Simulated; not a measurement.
Interface: 6 atoms of As (001) (space group R-3m) on 6 atoms of Si (111) (Fd-3m), with vacuum above and below; the film takes the plane of Si, and the planes that meet are Si and As. Si is the base and As the film. The cell's plane (12.73 Å²) is held; the atoms relax.

```
CELL_PARAMETERS angstrom
3.83359 0.00000 0.00000
-1.91680 3.31999 0.00000
0.00000 0.00000 32.33504
ATOMIC_POSITIONS crystal
Si 0.33351 0.66649 0.23704
Si 0.00018 0.99982 0.25716
Si 0.00019 0.99981 0.33012
Si 0.66685 0.33315 0.35370
Si 0.66685 0.33315 0.42646
Si 0.33352 0.66648 0.44939
As 0.33354 0.66646 0.52452
As 0.66688 0.33312 0.56189
As 0.00020 0.99980 0.62347
As 0.33353 0.66647 0.66274
As 0.66686 0.33314 0.72617
As 0.00020 0.99980 0.76573
```

Computed with DFT PBE+D3(BJ), scalar-relativistic, plane waves, PAW. Settings: cutoff 420 eV, Γ-centred mesh 9×9×1 on the computed 12-atom cell, Gaussian smearing of 0.10 eV; no spin polarisation. The cell repeats along c with a dipole correction in the vacuum.

```
Strain of the film in the plane (xx, yy)                                          : +1.3 %, +1.3 %
Change of the spacing along the normal in the film's bulk, strained to this plane : -1.1 %
Slope of the mean potential in base and film                                      : -0.085, +0.173 eV/Å (too steep for a band offset to be read)
```

(1) Give the excess energy of the cell (the interface and two free faces) over the base's bulk and the strained film's bulk.

(2) Give the work of separation (rigid parts).

(3) Estimate the gap of the stack on the mesh.

Gaps are read on the k points sampled, so a band crossing between them can be missed.

Answers

(1) 3.05 J/m².

(2) 1.27 J/m².

(3) None (metal or semimetal).

Cost: 3 runs of about 7.4 core-minutes in all, on Intel Xeon Platinum 8259CL (Skylake/Cascade Lake) (shared hosts).